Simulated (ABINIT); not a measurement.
Runs of ABINIT 10.8.3 (patched build) on CSO. It takes space group Cm (No. 8, monoclinic). The conventional cell has a = 5.201 Å, b = 7.256 Å, c = 4.245 Å, α = 90.00°, β = 102.67°, γ = 90.00°. Around S (site symmetry m) lie 1 C at 1.56 Å. O (site symmetry m) is surrounded by 1 C at 1.18 Å. C (site symmetry m) is surrounded by 1 O at 1.18 Å. The cell comes from a database or a generator and needn't be the stable form of this composition.

```tsv
task	level	potentials or basis	cell	k mesh	cutoff (eV)	smearing	cell freedom (optcell)	optimiser (ionmov)	cutoff smearing ecutsm (Ha)	force stop (Ha/bohr)	bands in the sums	gap on the mesh (eV)	pressure (GPa)	largest force (eV/Å)
relaxation of cell and atoms	LDA	PseudoDojo NC SR LDA v0.4.1 standard	relaxed	5 × 5 × 5	1143	fermi-dirac 0.05 eV	2	2	0.5	2e-05	-	4.31	0.0	-
single point	PBEsol	PseudoDojo NC SR PBEsol v0.4.1 standard	as given	5 × 5 × 5	1007	fermi-dirac 0.05 eV	-	-	-	-	-	4.94	-0.9	1.08
one-shot levels of the hybrid HSE03	PBEsol	PseudoDojo NC SR PBEsol v0.4.1 standard	as given	4 × 4 × 4	1007	fixed	-	-	-	-	16	4.92	-	-
single point	PBEsol	PseudoDojo NC SR PBEsol v0.4.1 standard	as given	5 × 5 × 5	1143	fermi-dirac 0.05 eV	-	-	-	-	-	4.94	(a)	1.08
```

Alike in all rows: no spin polarisation.

Estimate the missing entries.

(a) -0.7.

Caveats: an odd mesh through Γ misses points on the zone boundary, where band edges often lie (some runs); forces of over 1 eV/Å show positions far from the minimum, so gaps and moduli don't describe the material at rest (some runs); Libxc's HSE differs a little from that of other programs (some runs); this build's HSE levels may be imprecise (some runs).

Not every run made on this cell is shown here.

Timing: 3 of the runs behind this (ABINIT; inputs of 3 atoms) took 30 s to 2.9 min of wall time each, on 1 to 4 threads or MPI ranks of various Arm Neoverse and Intel Xeon processors. Launch command of the longest: `abinit run.abi > log 2>&1`. The hosts were shared, so the times are rough.
